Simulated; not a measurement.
Crystal: MnIr.

```
Ir Mn
1.0
     2.72590    0.00000    0.00000
     0.00000    2.72590    0.00000
     0.00000    0.00000    3.64300
Ir Mn
1 1
Direct
  0.00000 0.00000 0.00000
  0.50000 0.50000 0.50000
```

Base run:

```yaml
Program: an electronic-structure code
Functional: PBE
Potentials_or_basis: built-in PAW
Cutoff: "420 eV (not typed: the program's choice for these potentials)"
k_mesh: 8 × 8 × 6
Occupations: fermi-dirac, width 0.05 eV
Spin: collinear spin, ferromagnetic start
Starting_moments: "[0.3, 2.0] μB"
Fixed_moment: 2.3 μB
```

Its results: pressure -3.5 GPa; site moments Ir -0.12; Mn +2.40 μB.

Problem. The run is repeated on the same cell with these changes: fixed moment from 2.3 μB to 1.1 μB; moments at the start from [0.3, 2.0] to [0.14, 0.96]. What comes out?

Solution. Pressure -12.8 GPa; site moments Ir -0.21; Mn +1.32 μB.

Caveats: the total moment is fixed, so each spin has its own Fermi level; the thresholds are loose for stress; the starting moments weren't kept (some runs).

Of two timed runs behind this (PBE single point; inputs of 2 atoms), the shorter took 2.5 s of wall time and the longer 3.1 s, on 2 threads of Arm Neoverse V2. The hosts were shared, and the program was a development build.
